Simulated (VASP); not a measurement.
The system is LaTe.

```
La Te
1.0
     0.00000    3.21800    3.21800
     3.21800    0.00000    3.21800
     3.21800    3.21800    0.00000
La Te
1 1
Direct
  0.00000 0.00000 0.00000
  0.50000 0.50000 0.50000
```

```yaml
Program: VASP 6.6.1
Task: relaxation of cell and atoms
Functional: PBE
Potentials_or_basis: VASP PAW PBE potentials, release 54 (La, Te)
Cutoff: 580 eV
k_mesh: 7 × 7 × 7
Occupations: fermi-dirac, width 0.05 eV
Spin: no spin polarisation
```

At the start: pressure 1.3 GPa; volume 33.32 Å³/atom.

**Question.** Where does the relaxation end?

**Answer.** Over 3 steps the energy falls by 3.1 meV/atom and the volume is 34.09 Å³/atom (+2.3 %); space group Fm-3m (No. 225, to 0.05 Å).

Step by step:
| step | energy change (eV) | largest force (eV/Å) | pressure (GPa) | volume (Å³) |
| --- | --- | --- | --- | --- |
| 1 | 0.0000 | 0.0000 | 1.32 | 66.65 |
| 2 | -0.0030 | 0.0000 | -0.88 | 69.34 |
| 3 | -0.0062 | 0.0000 | 0.00 | 68.19 |

Final structure:
```xyz
2
Lattice="0.0000 3.2426 3.2426 3.2426 0.0000 3.2426 3.2426 3.2426 0.0000" Properties=species:S:1:pos:R:3 pbc="T T T"
La    0.0000    0.0000    0.0000
Te    3.2426    3.2426    3.2426
```

Timing: the PBE cell relaxation behind this (2 atoms in its input) took 1.8 min of wall time on one MPI rank of Intel Xeon Platinum 8375C (Ice Lake). The command was `mpirun -np 1 vasp_std > vasp.out`. The host was shared, so the time is rough.
